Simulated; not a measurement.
137Ba fingerprints of the forms of BaAl₂Si₂O₈

Method: Kohn–Sham DFT, r2SCAN, plane waves and PAW, scalar-relativistic, 500 eV cutoff. Q(137Ba) = 236.0 mb, I = 3/2. The cells come from the Materials Project (computed, not necessarily observed phases), with the atoms as given. Calculated pressures reach 4 GPa in size and forces 0.4 eV/Å in them. Spin–orbit coupling is left out, which moves gradients at and beside heavy atoms (Ba) by some per cent and at some sites by far more.

(1) A calculated 137Ba parameter set reads: |C_Q| = 45.0 MHz, η = 0.00. Which structure does it belong to?
A. P-3m1, 13 atoms in the cell run; Ba site: 12 O at 3.16 Å
B. P-3, 13 atoms in the cell run; Ba site: 6 O at 2.85 Å

## Answers

(1) A. BaAl2Si2O8 in P-3m1 gives |C_Q| = 45.0 MHz, η = 0.00; there Ba has 12 O at 3.16 Å. BaAl2Si2O8 in P-3 gives |C_Q| = 6.50 MHz, η = 0.00; there Ba has 6 O at 2.85 Å.

Time and hardware: of two timed runs behind this (inputs of 13 atoms), the shorter took 29 s of wall time and the longer 32 s, on one thread of Arm Neoverse V1. The hosts were shared, and the program was a development build.
